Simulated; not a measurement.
# How much do the gradients of Ca2ZnAs2H4O10 depend on the method?

Cell: a Materials Project structure (computed, not necessarily an observed phase), taken as it stands.

Space group P-1 (No. 2); a = 5.6780, b = 5.9548, c = 7.1303 Å, α = 108.61°, β = 97.23°, γ = 109.64°.

```csv
site,Wyckoff,site symmetry,x,y,z
Ca,2i,1,0.1476,0.2942,0.7630
Zn,1d,-1,0.5000,0.0000,0.0000
H4,2i,1,0.4248,0.8423,0.3055
H6,2i,1,0.6575,0.1263,0.3957
As,2i,1,0.1745,0.3383,0.2475
O10,2i,1,0.9043,0.2458,0.0496
O12,2i,1,0.4214,0.0446,0.7278
O14,2i,1,0.2215,0.6540,0.3860
O16,2i,1,0.1411,0.1577,0.3928
O18,2i,1,0.4277,0.3480,0.1321
```

One atom of each set is listed.

First run. Method: Kohn–Sham DFT, PBE, plane waves and PAW, scalar-relativistic, 420 eV cutoff, Γ-centred 5×5×4 k-points, Fermi–Dirac smearing 0.02 eV.

| site | V_zz (10²¹ V/m²) | η |
| --- | --- | --- |
| Ca | -1.95 | 0.98 |
| Zn | -3.62 | 0.46 |
| H4 | 2.41 | 0.15 |
| H6 | 2.36 | 0.14 |
| As | -4.23 | 0.49 |
| O10 | 12.59 | 0.23 |
| O12 | -10.16 | 0.73 |
| O14 | 12.44 | 0.11 |
| O16 | 14.26 | 0.22 |
| O18 | 12.60 | 0.16 |

Second run. The same atoms and settings, except that the functional is r2SCAN and the cutoff is 500 eV.

Task: What does the second run give?

Result: 

```
site    V_zz     η  change of V_zz
  Ca   -2.02  0.97           -0.07
  Zn   -3.65  0.42           -0.03
  H4    2.31  0.15           -0.10
  H6    2.25  0.15           -0.11
  As   -4.51  0.46           -0.28
 O10   12.91  0.22           +0.32
 O12  -10.51  0.74           -0.35
 O14   12.75  0.12           +0.31
 O16   14.61  0.21           +0.35
 O18   12.90  0.14           +0.30
```

The largest change of V_zz is on O12, from -10.16 to -10.51. In per cent, |V_zz| changes by +3 on Ca, +1 on Zn, -4 on H, +7 on As, +2 to +3 on O (all sites that start above 0.5).

The lattice is static: at room temperature water may turn and average the couplings of its hydrogen.
For the first run: The largest force is 0.3 eV/Å, so the atoms aren't at the calculated equilibrium and relaxing them would move these values.
For the second run: At this cell the r2SCAN pressure is -7 GPa, so with r2SCAN the cell would shrink if it were relaxed. The entry's cell may itself be off. The largest force is 1.0 eV/Å, so the atoms aren't at the calculated equilibrium and relaxing them would move these values. With these PAW files V_zz is typically within 2 to 3 % of all-electron values, but misses above 10 % occur on Zn.

Time and hardware: of two timed runs behind this (inputs of 19 atoms), the shorter needed 51 s of wall time and the longer 1.7 min, on one thread of AMD EPYC 9R14 (Zen 4). Launch command: `dft run input.yaml --threads 1 --pin off --max-ram 2560MiB --backend cpu --events-out ev --progress --plain --runs-dir out`. The hosts were shared, so the times are rough. The program was a development build.
